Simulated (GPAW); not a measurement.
Crystal: TaRu.

```
Ta Ru
1.0
     3.18700    0.00000    0.00000
     0.00000    3.18700    0.00000
     0.00000    0.00000    3.18700
Ta Ru
1 1
Direct
  0.50000 0.50000 0.50000
  0.00000 0.00000 0.00000
```

```yaml
Program: GPAW 26.7.0
Task: relaxation of cell and atoms
Functional: PBEsol
Dispersion: D4
Potentials_or_basis: PAW data sets generated in the run's folder for this functional
Cutoff: 600 eV
Basis: pw
k_mesh: 8 × 8 × 8
Occupations: fermi-dirac, width 0.05 eV
Spin: no spin polarisation
```

At the start: pressure -12.7 GPa; volume 16.19 Å³/atom.

Problem. Where does the relaxation end?

Solution. Over 4 steps the energy falls by 33.5 meV/atom and the volume is 15.37 Å³/atom (-5.0 %); space group Pm-3m (No. 221, to 0.05 Å).

Step by step:
```csv
step,energy change (eV),largest force (eV/Å),pressure (GPa),volume (Å³)
1,0.0000,0.0000,-12.74,32.37
2,-0.0524,0.0000,-6.28,31.49
3,-0.0669,0.0000,0.41,30.70
4,-0.0670,0.0000,-0.01,30.75
```

Final structure:
```
Ta Ru
1.0
     3.13277    0.00000    0.00000
     0.00000    3.13277    0.00000
     0.00000    0.00000    3.13277
Ta Ru
1 1
Direct
  0.50000 0.50000 0.50000
  0.00000 0.00000 0.00000
```

Caveat: the real-space grid changes only in steps as the cell moves; pairwise dispersion overbinds metals, which lowers pressure and volume.

Run time: the PBEsol+D4 cell relaxation behind this (2 atoms in its input) took 36 s on one thread of AMD EPYC 9R45 (Zen 5). The host was shared with other jobs.
